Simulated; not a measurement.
A plane-wave DFT run (scalar-relativistic PAW potentials unless the input names others): input and command.

```yaml
crystal:
  lattice:
    - [0.0, 1.9430208, 2.1049392]
    - [1.9430208, 0.0, 2.1049392]
    - [1.9430208, 1.9430208, 0.0]
  atoms:
    - { symbol: Al, position: [0.0, 0.0, 0.0] }
basis:
  ecutwfc: 420
kpoints:
  mp_grid: { grid: [20, 20, 20] }
hamiltonian:
  xc: pbesol
scf:
  occupations: { method: gaussian, width: 0.15 }
  max_iter: 80
output:
  forces: true
  eigenvalues: true
  stress: true
total_charge: -4
```

```bash
dft run input.yaml --threads 1 --pin off --max-ram 2560MiB --backend cpu --events-out ev --progress --plain --runs-dir out
```

Abridged log:
```
Basis set: ecut = 420 eV, 315 PW (Γ), exchange–correlation on 40×40×40 points (8 copies of the dense FFT grid, shifted against one another)
Bands: 8, of which v1, the nominal top of the filled ones, is band 4 counted from 1 (3 counted from 0)
Symmetry: 16 space group operations
k-points: 641 of 8000
SCF iter   1: F=—  HF=-479.547237 eV  |F-HF|=—  |Δ(HF+E_count)|=         —  Δρ=3.46e-2  dr2=1.20e-1  ethr=1.77e-3  ⟨swp⟩=5.1  Hψ=39252  notcnv=0
SCF iter   2: F=—  HF=-479.203535 eV  |F-HF|=—  |Δ(HF+E_count)|=   3.44e-1  Δρ=1.27e-2  dr2=1.48e-2  ethr=1.72e-3  ⟨swp⟩=2.2  Hψ=14724  notcnv=0  defer=256
SCF iter   3: F=—  HF=-479.131081 eV  |F-HF|=—  |Δ(HF+E_count)|=   7.25e-2  Δρ=1.05e-3  dr2=1.51e-4  ethr=2.12e-4  ⟨swp⟩=2.0  Hψ=9743  notcnv=0  defer=256
SCF iter   4: F=—  HF=-479.130914 eV  |F-HF|=—  |Δ(HF+E_count)|=   1.67e-4  Δρ=1.06e-4  dr2=1.27e-6  ethr=2.15e-6  ⟨swp⟩=2.0  Hψ=7104  notcnv=0  defer=256
SCF iter   5: F=—  HF=-479.130907 eV  |F-HF|=—  |Δ(HF+E_count)|=   7.41e-6  Δρ=1.20e-5  dr2=1.37e-8  ethr=1.81e-8  ⟨swp⟩=2.6  Hψ=7256  notcnv=0  defer=256
SCF iter   6: F=-479.130907 eV  HF=-479.130907 eV  |F-HF|=6.82e-11  |Δ(HF+E_count)|=  8.79e-10  Δρ=9.29e-7  dr2=1.26e-10  ethr=1.95e-10  ⟨swp⟩=4.2  Hψ=22757  notcnv=0
SCF 1 converged in 6 iterations: F = -479.130907 eV  dr2 = 1.26e-10
SCF converged after 6 iterations
Free energy (F): -479.130907 eV
Harris-Foulkes:  -479.130907 eV  (|F-HF|=6.82e-11)
Internal energy: -479.125116 eV  (E = F + TS)
E sigma→0 (E₀):  -479.128011 eV
Entropy (-TS):   -0.005791 eV (-5.791 meV/atom)
Fermi energy:    14.235406 eV
--- Forces (eV/Å), atoms counted from 1 ---
  atom   1  Al     0.00000000     0.00000000     0.00000000
--- Stress (GPa, compression-positive) ---
      -85.438488       0.000000       0.000000
        0.000000     -85.438488       0.000000
        0.000000       0.000000     -85.796209
  P = ⅓ Tr σ = -85.5577 GPa (-855.577 kbar)
```

Task: Find the fault.

Result: The fault is a net charge on a solid that should be neutral, 4 electrons a cell too many, offset by a uniform background, so that energy and pressure hang on that convention (total_charge: not typed → -4, the first being the value of the sound run). Setting it back cures it. The run converged all the same, with a total energy on another zero, pressure -85.56 GPa (with the neutralising background of the charged cell), largest force 0.000 eV/Å, no gap on the mesh, so convergence alone doesn't show that an input is right. A reference run from the same start on usual settings converged with pressure 2.02 GPa, largest force 0.000 eV/Å, no gap on the mesh.

The run took 8.3 s on 1 thread of Arm Neoverse N1 (shared host), peak memory 0.34 GiB.